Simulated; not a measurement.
A 3-atom cell of Na2Te started from a crystallographic database, relaxed with r2SCAN in a plane-wave code: the symmetry is Fm-3m (No. 225, cubic); a = 7.278 Å in the conventional setting, 32.13 Å³ an atom. Na has 4 Te at 3.15 Å; Te has 8 Na at 3.15 Å. The primitive cell holds 3 atoms in 96.38 Å³. Calculated for a static, non-magnetic cell.

Computed values: Without spin-orbit coupling PBE's valence top is a threefold level at Γ and the gap is 2.088 eV; with it the level splits into four states above two, Δ₀ = 0.757 eV apart. HSE06+SOC (4×4×4) gives a least gap of 2.62 eV, direct. In PBE's bands the lowest conduction level rises by 0.126 eV from Γ to the point 0.0863 1/Å along Γ–X; the direct gap at Γ is 2.09 eV. r2SCAN's ε∞ is 3.88.

Question: If the centre of gravity stays and the conduction band doesn't move, what gap follows with spin-orbit coupling?

Answer: The fourfold level rises by Δ₀/3 = 0.252 eV and the twofold one falls by 2Δ₀/3, so E_g ≈ 2.088 − 0.252 = 1.836 eV. The PBE+SOC run gives 1.849 eV, +0.014 eV from the estimate.

Question: At what wavelength does absorption set in by HSE06+SOC, excitons left aside?

Answer: λ = 1239.84 eV nm/E: 473 nm for the least gap. The direct edge lies in the visible range.

Question: Estimate the electron mass at Γ from the rise of PBE's conduction level.

Answer: A parabola gives m*/mₑ = (ħ²/2mₑ) k²/ΔE = 3.810 × 0.0863²/0.126 = 0.225. The band flattens away from Γ; with E(1 + E/E_g) = ħ²k²/2m* the mass at the edge is 0.225/(1 + 0.126/2.09) = 0.212 (1/E_g is only a rough value for the bending). It is PBE's mass, and a gap that is too small makes it too light.

Question: What refractive index and reflectivity at normal incidence follow, below the gap and above the phonons?

Answer: n = √3.88 = 1.970; R = ((n − 1)/(n + 1))² = (0.970/2.970)² = 10.7 % a face.

Only the levels marked +SOC include spin-orbit coupling.

The meshes of the hybrids are coarse, so their gaps aren't converged to the digits shown.

Cost: 7 timed runs behind this (inputs of 3 atoms) took 1.5 s to 3.3 min of wall time each (median 8.4 s), on 2 threads of Intel Xeon Platinum 8488C (Sapphire Rapids). Of these: PBE band structure, 2.3 s; PBE relaxation, 3.1 s; r2SCAN relaxation, 9.7 s. Launch command: `dft run input.yaml --threads 2 --pin off --max-ram 2211MiB --backend cpu --events-out ev --progress --plain --runs-dir out`. Each time covers all that its run computed. The hosts were shared, and the program was a development build.
